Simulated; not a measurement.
# NbB2 (P6/mmm): zero-pressure volume and bulk modulus with r²SCAN + D3(BJ)-ATM

One table from this session's results is given with a row withheld; the runs are named, their logs left out.

Computed with an electronic-structure code (DFT r²SCAN + D3(BJ)-ATM, scalar-relativistic, plane waves, PAW, unless a step's input says otherwise).

1 further run of the same task is left out (set aside as unsound or not needed). Runs told in other sessions of the task aren't counted.

## The starting structure

The structure is hexagonal, space group P6/mmm (No. 191). Conventional cell: a = 3.074 Å, b = 3.074 Å, c = 3.346 Å, α = 90.00°, β = 90.00°, γ = 120.00°. Nb (site symmetry 6/mmm) is surrounded by 12 B at 2.44 Å. B (site symmetry -6m2) is surrounded by 3 B at 1.77 Å and 6 Nb at 2.44 Å.

As a file:

```xyz
3
Lattice="3.0743 0.0000 0.0000 -1.5371 2.6624 0.0000 0.0000 0.0000 3.3465" Properties=species:S:1:pos:R:3 pbc="T T T"
Nb    0.0000    0.0000    0.0000
B     0.0000    1.7749    1.6732
B     1.5371    0.8875    1.6732
```

An earlier run on this cell at PBE gave 5.11 GPa at 9.130 Å³/atom (8×8×8 mesh), a metal on this mesh. The cell is compressed at this level.

Set-up of the first run:

The input, input.yaml:

```yaml
crystal:
  lattice:
    - [3.0742534986, 0.0, 0.0]
    - [-1.5371267493, 2.6623816275, 0.0]
    - [0.0, 0.0, 3.3464934288]
  atoms:
    - { symbol: Nb, position: [0.0, 0.0, 0.0] }
    - { symbol: B, position: [0.3333333333, 0.6666666667, 0.5] }
    - { symbol: B, position: [0.6666666667, 0.3333333333, 0.5] }
basis:
  ecutwfc: 500
  ecutrho_ratio: 4
kpoints:
  mp_grid: { grid: [8, 8, 8] }
hamiltonian:
  xc: r2scan
  dispersion: d3bjatm
scf:
  occupations: { method: gaussian, width: 0.05 }
output:
  forces: true
  stress: true
  eigenvalues: true
relax:
  f_tol: 0.02
  max_steps: 40
  cell: { stress_tol: 0.2, fix: [volume] }
```

Started as:

```sh
dft run input.yaml --threads 4 --pin off --max-ram 8192MiB --backend cpu --events-out ev --progress --plain --runs-dir out
```

Steps of the session up to this table: At the given cell; Stepping to 9.220 Å³/atom; Stepping to 9.175 Å³/atom; Volume × 0.98 of the new zero; Volume × 1.02 of the new zero; Volume × 0.96 of the new zero; Volume × 1.04 of the new zero.

One table of the session follows, with a row left open; its other results are not shown here.

It belongs to the step «Energy and pressure against volume». 

```
volume (Å³/atom)  energy (meV/atom)  pressure (GPa)
           8.808              14.71           13.26
           8.992               3.56            6.30
           9.175               0.00            0.00
           9.359                  ?               ?
           9.542              12.78          -10.82
```

Q: Estimate the row for volume (Å³/atom) = 9.359 from the others.

Worked estimate for «energy (meV/atom)». A straight line through the neighbours (9.175, 0.00) and (9.542, 12.78) gives 0.00 + (12.78 − 0.00) × (9.359 − 9.175) / (9.542 − 9.175) = 6.41; a parabola fitted to 3 rows on both sides gives 3.08.

As computed: energy (meV/atom): 3.29; pressure (GPa): -5.68. In «energy (meV/atom)» the line misses by +3.12 and the parabola by -0.21.

Timing: 8 of the runs behind this (inputs of 3 atoms) took 2.9 to 4.2 s of wall time each (median 3.5 s), on 4 threads of Arm Neoverse V1. Among them: PBE fixed-volume relaxation, 2.9 s. The hosts were shared, so the times are rough. The program was a development build.
